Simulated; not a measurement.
MoS2: the effect of functional

The system is MoS2, a slab with vacuum.

```xyz
3
Lattice="3.1841 0.0000 0.0000 -1.5921 2.7575 0.0000 0.0000 0.0000 17.3346" Properties=species:S:1:pos:R:3 pbc="T T T"
Mo    0.0000    0.0000    0.0000
S     0.0000    1.8384   15.7833
S     0.0000    1.8384    1.5513
```

Alike in all runs:

| Item | Value |
| --- | --- |
| Program | unnamed code |
| Task | band structure |
| Potentials or basis | all-electron LAPW, scalar-relativistic |
| Cutoff | 241 eV (chosen from the basis error) |
| Basis error allowed | 0.002 eV/atom |
| k mesh | 10 × 10 × 2 |
| Occupations | fermi-dirac, width 0.05 eV |
| Spin | no spin polarisation |

Q: One run gave: gap on the mesh 1.82 eV; largest force 0.02 eV/Å. Which functional did it use?
A. PBEsol
B. r2SCAN
C. LDA

A: B.

```csv
functional,gap on the mesh (eV),largest force (eV/Å)
PBEsol,1.73,0.15
LDA,1.73,0.39
r2SCAN,1.82,0.02
```

A k mesh can miss the band edges.

Wall time of the runs with 3 atoms in the input: LDA band structure, 36 s; PBEsol band structure, 36 s; r2SCAN band structure, 40 s. They ran on 2 threads of Arm Neoverse V1. This isn't a like-for-like benchmark. The hosts were shared, and the program was a development build.
